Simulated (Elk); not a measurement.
Momentum density of NaH (Fm-3m)

```xyz
2
Lattice="0.0000 2.4400 2.4400 2.4400 0.0000 2.4400 2.4400 2.4400 0.0000" Properties=species:S:1:pos:R:3 pbc="T T T"
Na    0.0000    0.0000    0.0000
H     2.4400    2.4400    2.4400
```

Level of theory, where no other is named: PBEsol, all-electron APW+lo in Elk 11.2.3 with local patches, scalar-relativistic. k mesh 10×10×10, Fermi-Dirac smearing of 0.027 eV, RKmax 7.5. Cell and positions are as listed in the database, not relaxed.

The momentum density of the 10 electrons in bands (cores left out) is summed up to 8 bohr⁻¹ and integrated over planes: J(p) = ∬ ρ(p) d²p⊥, in electrons a cell per bohr⁻¹, impulse approximation, no correlation correction.

Task: What are the directional profiles (Cartesian directions)?

Result: 

```json
{"p (bohr⁻¹)": "0.00", "J[100]": "4.016", "J[110]": "3.937", "J[111]": "4.043"}
{"p (bohr⁻¹)": "0.25", "J[100]": "3.651", "J[110]": "3.745", "J[111]": "3.704"}
{"p (bohr⁻¹)": "0.50", "J[100]": "2.919", "J[110]": "2.945", "J[111]": "2.926"}
{"p (bohr⁻¹)": "0.75", "J[100]": "2.227", "J[110]": "2.130", "J[111]": "2.146"}
{"p (bohr⁻¹)": "1.00", "J[100]": "1.760", "J[110]": "1.735", "J[111]": "1.733"}
{"p (bohr⁻¹)": "1.25", "J[100]": "1.405", "J[110]": "1.430", "J[111]": "1.420"}
{"p (bohr⁻¹)": "1.50", "J[100]": "1.131", "J[110]": "1.151", "J[111]": "1.155"}
{"p (bohr⁻¹)": "1.75", "J[100]": "0.913", "J[110]": "0.919", "J[111]": "0.924"}
{"p (bohr⁻¹)": "2.00", "J[100]": "0.735", "J[110]": "0.733", "J[111]": "0.732"}
{"p (bohr⁻¹)": "2.25", "J[100]": "0.588", "J[110]": "0.580", "J[111]": "0.578"}
{"p (bohr⁻¹)": "2.50", "J[100]": "0.459", "J[110]": "0.455", "J[111]": "0.456"}
{"p (bohr⁻¹)": "2.75", "J[100]": "0.357", "J[110]": "0.358", "J[111]": "0.359"}
{"p (bohr⁻¹)": "3.00", "J[100]": "0.282", "J[110]": "0.284", "J[111]": "0.284"}
{"p (bohr⁻¹)": "3.25", "J[100]": "0.224", "J[110]": "0.226", "J[111]": "0.225"}
{"p (bohr⁻¹)": "3.50", "J[100]": "0.180", "J[110]": "0.180", "J[111]": "0.179"}
{"p (bohr⁻¹)": "3.75", "J[100]": "0.145", "J[110]": "0.143", "J[111]": "0.144"}
{"p (bohr⁻¹)": "4.00", "J[100]": "0.116", "J[110]": "0.115", "J[111]": "0.116"}
```

Task: How many electrons have |p| along the first direction under 4 bohr⁻¹, and how large is the anisotropy?

Result: Twice the area under J[100] is 9.52 (the cutoff trims the planes, and the coarse grid in p adds an error of a per cent or so) of 10; the rest lies at higher momentum, in the tails that orthogonality to the cores and any tightly bound shells give, or beyond the cutoff. Against J[100], the largest difference is J[110] − J[100] near p = 0.75, -0.097, or -2.4 % of J(0).

Caveats: this read-out of Elk was held against a second program or published values on a few crystals only; momentum cutoff trims the tails of tight shells.

Time and hardware: the Elk run behind this (2 atoms in its input, one SCF iteration) took 36 s of wall time on one thread of Arm Neoverse V2. Command: `OMP_NUM_THREADS=1 elk`. The host was shared with other jobs, which can slow a run.
